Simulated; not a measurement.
A plane-wave DFT run (scalar-relativistic PAW potentials unless the input names others): input and command.

```yaml
crystal:
  lattice:
    - [2.603486867, 1.5031238435, 4.7352777634]
    - [-2.603486867, 1.5031238435, 4.7352777634]
    - [0.0, -3.006247687, 4.7352777634]
  atoms:
    - { symbol: Li, position: [0.3571377925, 0.3571377925, 0.3571377925] }
    - { symbol: Li, position: [0.6428622075, 0.6428622075, 0.6428622075] }
    - { symbol: Nb, position: [0.143830536, 0.143830536, 0.143830536] }
    - { symbol: Nb, position: [0.856169464, 0.856169464, 0.856169464] }
    - { symbol: O, position: [0.2163127843, 0.5615014841, 0.9554189558] }
    - { symbol: O, position: [0.5615014841, 0.9554189558, 0.2163127843] }
    - { symbol: O, position: [0.9554189558, 0.2163127843, 0.5615014841] }
    - { symbol: O, position: [0.7836872157, 0.4384985159, 0.0445810442] }
    - { symbol: O, position: [0.4384985159, 0.0445810442, 0.7836872157] }
    - { symbol: O, position: [0.0445810442, 0.7836872157, 0.4384985159] }
basis:
  ecutwfc: 500
kpoints:
  mp_gri: { grid: [6, 6, 6] }
hamiltonian:
  xc: r2scan
scf:
  occupations: { method: gaussian, width: 0.02 }
  max_iter: 60
output:
  forces: true
  eigenvalues: true
  stress: true
relax:
  adjacent_minimum: "off"
  f_tol: 0.01
  max_steps: 80
  cell: { stress_tol: 0.05 }
```

```bash
dft run input.yaml --threads 1 --pin off --max-ram 3072MiB --backend cpu --events-out ev --progress --plain --runs-dir out
```

Question: Will this input run?

Answer: The program refuses it, because of a misspelt key (the key kpoints.mp_grid typed as mp_gri). With the key spelt rightly it is accepted.

Abridged log:
```
Error: YAML parse error: error: line 20 column 3: unknown field `mp_gri`, expected one of mp_grid, list, band_path, initial_grid, further_shifts
  --> <input>:20:3
   |
18 |   ecutwfc: 500
19 | kpoints:
20 |   mp_gri: { grid: [6, 6, 6] }
   |   ^ unknown field `mp_gri`, expected one of mp_grid, list, band_path, initial_grid, further_shifts
21 | hamiltonian:
22 |   xc: r2scan
   |
```